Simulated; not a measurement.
# ZrSiRu: a short molecular-dynamics run

Aim: set ZrSiRu (a database structure, 9 atoms, not relaxed) in motion for 40 steps of 3 fs under a Langevin thermostat at 900 K, and see how temperature, energy and positions respond.

Method: DFT PBE, plane waves, PAW, scalar-relativistic, no spin polarisation.

### 1 The starting structure

The cell holds 9 atoms (Ru3Si3Zr3): a = 6.634 Å, b = 6.634 Å, c = 3.645 Å, α = 90.00°, β = 90.00°, γ = 60.00°.

Structure file:

```xyz
9
Lattice="3.3172 5.7456 0.0000 -3.3172 5.7456 0.0000 0.0000 0.0000 3.6446" Properties=species:S:1:pos:R:3 pbc="T T T"
Ru   -1.6719    5.7456    0.0000
Ru    2.4945    4.3207    0.0000
Ru   -0.8227    1.4249    0.0000
Zr    0.5308    5.7456    1.8223
Zr    1.3932    2.4131    1.8223
Zr   -1.9240    3.3324    1.8223
Si    0.0000    0.0000    1.8223
Si   -0.0003    3.8306    0.0000
Si    0.0003    7.6606    0.0000
```

### 2 The run

input.yaml reads:

```yaml
crystal:
  lattice:
    - [3.31720989, 5.74557606, 0.0]
    - [-3.31721, 5.74557613, 0.0]
    - [0.0, 0.0, 3.644574]
  atoms:
    - { symbol: Ru, position: [0.248, 0.752, 0.0] }
    - { symbol: Ru, position: [0.752, 0.0, 0.0] }
    - { symbol: Ru, position: [0.0, 0.248, 0.0] }
    - { symbol: Zr, position: [0.58, 0.42, 0.5] }
    - { symbol: Zr, position: [0.42, 0.0, 0.5] }
    - { symbol: Zr, position: [0.0, 0.58, 0.5] }
    - { symbol: Si, position: [0.0, 0.0, 0.5] }
    - { symbol: Si, position: [0.3333, 0.3334, 0.0] }
    - { symbol: Si, position: [0.6667, 0.6666, 0.0] }
kpoints:
  mp_grid: { grid: [3, 3, 4] }
magnetization:
  spin_polarized: false
scf:
  occupations: { method: gaussian, width: 0.1 }
hamiltonian:
  pseudopotentials: { kind: paw }
  xc: pbe
basis:
  ecutwfc: 420
md:
  timestep: 3.0
  n_steps: 40
  ensemble: nvt_langevin
  temperature: 900.0
  initial_velocities: maxwell_boltzmann
  seed: 887932
```

Command:

```console
$ dft run input.yaml --threads 2 --pin off --max-ram 2560MiB --backend cpu --events-out ev --progress --plain --runs-dir out
```

Before running it: what results should come out? Wanted: temperature, first and last step; temperature, second half; potential energy, second half; mean square displacement, second half.

The runs gave:

| quantity | value |
| --- | --- |
| length | 40 steps of 3 fs |
| temperature, first and last step | 800 and 607 K |
| temperature, second half | mean 622 K, from 451 to 864 K |
| potential energy, second half | +89 meV/atom from the start |
| mean square displacement, second half | Zr 0.024, Ru 0.021, Si 0.007 Å² |

Against a set 900 K the second half averages 622 K with a spread of 105 K (in equilibrium 9 atoms would scatter by about 245 K, over a far longer run); 89 meV/atom has gone into potential energy, and a thermostat that acts over some 100 fs has not made it up in 120 fs. The farthest move is 0.24 Å, and the typical spacing of atoms 2.5 Å: no atom has changed site so far. Averages from a run of 120 fs with 9 atoms are rough.

Cost: the run behind this (9 atoms in its input) took 3.7 min on 2 threads of Arm Neoverse V2. The host was shared, so the time is rough. The program was a development build.
